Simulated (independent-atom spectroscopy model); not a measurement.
**TlGaTe₂: electron backscattering and penetration**

Material: TlGaTe₂, density 7.208 g/cm³ (from a cell in the Crystallography Open Database). Monte Carlo simulation with 6000 electron tracks, free-atom Dirac elastic cross sections and the Joy-Luo stopping power; no straggling, secondaries or channelling.

Beam tilt 70° from the normal.

```
beam (keV)  backscatter coefficient  mean exit energy / beam energy  depth holding 99 % of tracks (nm)  median deposition depth (nm)  radius holding 90 % of exits (nm)
         7                     0.65                            0.82                                230                            57                                140
        20                     0.67                            0.85                               1200                           310                                650
        30                     0.68                            0.86                               2400                           600                               1200
```

Run: 1.2 s of CPU time on 1 thread of Intel(R) Xeon(R) Processor @ 2.60GHz (shared host), peak memory 0.87 GiB.
